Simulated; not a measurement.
Write the native input for the program that does the following.

- Task: band structure
- Functional: LDA
- Potentials or basis: all-electron LAPW, scalar-relativistic
- Cutoff: 273 eV (chosen from the basis error)
- Basis error allowed: 0.002 eV/atom
- k mesh: 8 × 8 × 5
- Occupations: fermi-dirac, width 0.05 eV
- Spin: no spin polarisation

Crystal: TePtSe.

```
Pt Te Se
1.0
     3.90767    0.00000    0.00000
    -1.95383    3.38414    0.00000
     0.00000    0.00000    5.34241
Pt Te Se
1 1 1
Direct
  0.33333 0.66667 0.99249
  0.00000 0.00000 0.25261
  0.66667 0.33333 0.75490
```

The cell comes from a database or a generator and needn't be the stable form of this composition.

One way to write it, as run:

input.yaml

```yaml
crystal:
  lattice:
    - [3.9076674072, 0.0, 0.0]
    - [-1.9538337036, 3.3841392442, 0.0]
    - [0.0, 0.0, 5.34241448]
  atoms:
    - { symbol: Pt, position: [0.3333333333, 0.6666666667, 0.99248566] }
    - { symbol: Te, position: [0.0, 0.0, 0.25261467] }
    - { symbol: Se, position: [0.6666666667, 0.3333333333, 0.75489867] }
kpoints:
  mp_grid: { grid: [8, 8, 5] }
  band_path:
    path:
      - [0.0, 0.0, 0.0]
      - [0.5, 0.0, 0.0]
      - [0.3333333333, 0.3333333333, 0.0]
      - [0.0, 0.0, 0.0]
      - [0.0, 0.0, 0.5]
      - [0.5, 0.0, 0.5]
      - [0.3333333333, 0.3333333333, 0.5]
      - [0.0, 0.0, 0.5]
    npoints: 10
scf:
  occupations: { method: fermi_dirac, width: 0.05 }
hamiltonian:
  xc: lda
  pseudopotentials: { kind: all_electron, lapw: { basis_error: 0.002 } }
output:
  forces: true
  stress: true
  eigenvalues: true
```

Potentials or basis: all-electron LAPW, scalar-relativistic.

Command:

```bash
$ dft run input.yaml --threads 2 --pin off --max-ram 8192MiB --backend cpu --events-out ev --progress --plain --runs-dir out
```

It gave:

- Pressure: -4.5 GPa
- Largest force: 0.232 eV/Å
- Band gap along the path: none (metal or under the smearing width)

Caveat: spin-orbit coupling is left out, which moves the levels of the heavy elements.

Run time: 36 s on 2 threads of Arm Neoverse V2, with other jobs on the host, peak memory 0.49 GiB.
